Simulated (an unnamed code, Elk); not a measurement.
Do two all-electron codes agree on Mg2Si?

```yaml
crystal:
  lattice:
    - [0.00000, 3.19500, 3.19500]
    - [3.19500, 0.00000, 3.19500]
    - [3.19500, 3.19500, 0.00000]
  atoms:
    - { symbol: Mg, position: [0.25000, 0.25000, 0.25000] }
    - { symbol: Mg, position: [0.75000, 0.75000, 0.75000] }
    - { symbol: Si, position: [0.00000, 0.00000, 0.00000] }
```

Atom numbers follow the list: Mg1, Mg2, Si3.

The cell is COD entry 9009039, as deposited and not checked against the literature; nothing was relaxed. It differs from other determinations.

Methods: DFT, PBE, all-electron LAPW, scalar-relativistic (unnamed code); DFT, PBE, all-electron APW+lo, Dirac cores, scalar-relativistic bands (Elk 11.2.3 with local patches).

For LAPW: a Γ-centred 9×9×9 k mesh, Fermi–Dirac smearing of 0.05 eV, basis error target 0.5 meV/atom, no spin polarisation. Elk uses a Γ-centred 9×9×9 k mesh, Fermi–Dirac smearing of 0.0544 eV, R·Kmax = 8 on the mean sphere radius, lmax = 10; local orbitals for empty d or f shells were added to the species files.

Levels are in eV from the valence-band top of each run, named by the unnamed code's filling and matched by band index.

```
                                         quantity  unnamed    Elk  difference
                                    band gap (eV)   0.233   0.236      +0.003
third level below zero at K (0.375, 0.375, 0.750)  -3.960  -3.957      +0.003
  highest filled level at K (0.375, 0.375, 0.750)  -1.596  -1.594      +0.002
    lowest empty level at K (0.375, 0.375, 0.750)   0.701   0.704      +0.003
third level below zero at W (0.500, 0.250, 0.750)  -3.553  -3.551      +0.002
  highest filled level at W (0.500, 0.250, 0.750)  -2.603  -2.601      +0.002
    lowest empty level at W (0.500, 0.250, 0.750)   2.665   2.667      +0.002
    lowest empty level at Γ (0.000, 0.000, 0.000)   1.766   1.767      +0.001
```

How closely do the listed levels (all under 8 eV) agree, and where least?

On average within 2 meV; the largest difference is 3 meV, for the lowest empty level at K (0.375, 0.375, 0.750). Mesh, smearing or basis can differ between the runs, so the differences give a measure of numerical error and don't rank the programs.

Wall-clock times with 3 atoms in the input: unnamed code, 16 s on one thread of Arm Neoverse V1. The hosts were shared with other jobs. The unnamed code was a development build.
